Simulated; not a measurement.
A run of the program is set up as follows.

input.yaml

```yaml
crystal:
  lattice:
    - [3.6801875022, 0.0, 0.0]
    - [-1.8400937511, 3.1871358676, 0.0]
    - [0.0, 0.0, 6.02366704]
  atoms:
    - { symbol: As, position: [0.3333333333, 0.6666666667, 0.25] }
    - { symbol: As, position: [0.6666666667, 0.3333333333, 0.75] }
    - { symbol: Ti, position: [0.0, 0.0, 0.0] }
    - { symbol: Ti, position: [0.0, 0.0, 0.5] }
kpoints:
  mp_grid: { grid: [8, 8, 5] }
scf:
  occupations: { method: fermi_dirac, width: 0.05 }
hamiltonian:
  xc: pbesol
  pseudopotentials: { kind: all_electron, lapw: { basis_error: 0.002 } }
output:
  forces: true
  stress: true
relax:
  f_tol: 0.02
  max_steps: 60
  cell: {}
```

Potentials or basis: all-electron LAPW, scalar-relativistic.

Launch:

```sh
$ dft run input.yaml --threads 2 --pin off --max-ram 8192MiB --backend cpu --events-out ev --progress --plain --runs-dir out
```

**Question.** What does it give for the space group after relaxing (to 0.05 Å)?

**Answer.** P6_3/mmc (No. 194).

**Question.** Estimate the relaxed volume.

**Answer.** 17.07 Å³/atom.

**Question.** Predict the relaxed cell.

**Answer.** a = 3.592 Å, b = 3.592 Å, c = 6.110 Å, α = 90.00°, β = 90.00°, γ = 120.00°.

The path:
```tsv
step	energy change (eV)	largest force (eV/Å)	volume (Å³)
1	0.0000	0.0000	70.65
2	-0.0327	0.0000	67.77
3	-0.0360	0.0000	68.33
4	-0.0360	0.0000	68.29
5	-0.0361	0.0000	68.29
```

Time and hardware: the PBEsol cell relaxation behind this (4 atoms in its input) took 34 s of wall time on 2 threads of Arm Neoverse V2, with a peak memory of 0.41 GiB. The host was shared, so the time is rough. The program was a development build.
